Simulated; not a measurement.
LiNbO3 (R-3), a vibration from a frozen displacement

Level of theory: DFT r2SCAN, scalar-relativistic, plane waves, PAW. Cutoff 500 eV, Γ-centred 6×6×6 k-points, Gaussian smearing of 0.05 eV. No spin polarisation. Energies are free energies at this smearing, counted from the undisturbed cell; pressure is positive in compression.

The starting cell (relaxed at this level; this form isn't the usual structure):

```xyz
10
Lattice="2.6045 1.5037 4.7387 -2.6045 1.5037 4.7387 0.0000 -3.0074 4.7387" Properties=species:S:1:pos:R:3 pbc="T T T"
Li    0.0000    0.0000    5.0705
Li    0.0000    0.0000    9.1454
Nb    0.0000    0.0000    2.0439
Nb    0.0000    0.0000   12.1720
O    -1.0271    1.6338    8.2136
O    -0.9014   -1.7064    8.2136
O     1.9285    0.0726    8.2136
O     1.0271   -1.6338    6.0024
O     0.9014    1.7064    6.0024
O    -1.9285   -0.0726    6.0024
```

Every Nb atom is moved by x along the Cartesian unit vector (0.739, 0.061, 0.671); the cell and all other atoms stay fixed. The cell's volume is 111.35 Å³; the moved atoms weigh 185.813 u together and the others 109.874 u. Some rows repeat others by symmetry and weren't run.

```
  x (Å)  ΔE (meV/cell) total force on the moved atoms along the move (eV/Å) pressure (GPa)
-0.3000        2723.51                                               20.5532          9.0042
-0.2625        2021.12                                               16.9820          6.7737
-0.2250        1444.67                                               13.8255          4.8990
-0.1875         979.88                                               11.0151          3.3551
-0.1500         615.02                                                8.4858          2.1205
-0.1125         340.70                                                6.1764          1.1780
-0.0750         149.76                                                4.0290          0.5140
 0.0000           0.00                                                0.0000         -0.0114
 0.0750         149.76                                               -4.0290          0.5140
 0.1125         340.70                                               -6.1764          1.1780
 0.1500         615.02                                               -8.4858          2.1205
 0.1875         979.88                                              -11.0151          3.3551
 0.2250        1444.67                                              -13.8255          4.8990
 0.2625        2021.12                                              -16.9820          6.7737
 0.3000        2723.51                                              -20.5532          9.0042
```

Question: What frequency belongs to this motion?

Answer: The force constant is k = −dF/dx = 53.719 eV/Å², from the parabola through x = -0.0750, 0 and 0.0750. In every cell the moved atoms swing against the rest, so the mass is μ = m₁m₂/(m₁ + m₂) = 69.046 u, and ν̃ = 521.5 cm⁻¹ × √(|k|/μ) = 460 cm⁻¹. The pattern needn't be a normal mode: ν̃² is then a weighted mean of the squared nonzero frequencies at the zone centre of this cell, taken without macroscopic field, so it lies between the lowest and the highest of them.

Question: How far does the harmonic law reach?

Answer: At x = -0.300 Å, kx²/2 = 2417.37 meV against the computed 2723.51 meV (+12.7 %): the well stiffens in this direction at large amplitude.

Question: The pressure changes with x². What does that say about the frequency under compression?

Answer: With E = k(V)x²/2, k ∝ V^(−2γ) and x scaling with the cell as V^(1/3), P − P0 = −∂E/∂V = (2γ − 2/3) ΔE/V. At x = 0.1125 Å, V(P − P0) = 111.35 × 1.18945 / 160.2 eV = 826.67 meV and ΔE = 340.70 meV, so γ = 1/3 + V(P − P0)/(2ΔE) = 1.55. This is the Grüneisen parameter of the motion under uniform scaling of the cell: shrinking the cell evenly by 1 % in volume raises the frequency by about 1.55 %.

Cost: 8 runs of about 13 core-minutes in all, on AMD EPYC 7R43 (Zen 3) (shared hosts).

Shifting the Nb sublattice rigidly against Li and O meets a strong restoring force, with no sign of a double well along this line. Nb⁵⁺ is a d⁰ ion, whose empty 4d states mix with O 2p and favour off-centring. In this cell, however, the two Nb atoms already sit off-centre between their oxygen layers, in opposite senses along the axis. A common shift along that axis therefore brings one nearer the middle and pushes the other further out, which probably helps to keep the polar motion stiff.

Inversion exchanges the two Nb atoms and removes the odd terms in the energy, so the hardening at large amplitude is of even order. It fits the steep short-range repulsion in the Nb–O contacts that are compressed, which also explains why uniform compression raises the frequency. The oblique displacement mixes axial and in-plane polar motion, so 460 cm⁻¹ shouldn't be assigned to a single infrared band. Nor does positive curvature along this one path rule out a soft mode with another pattern.
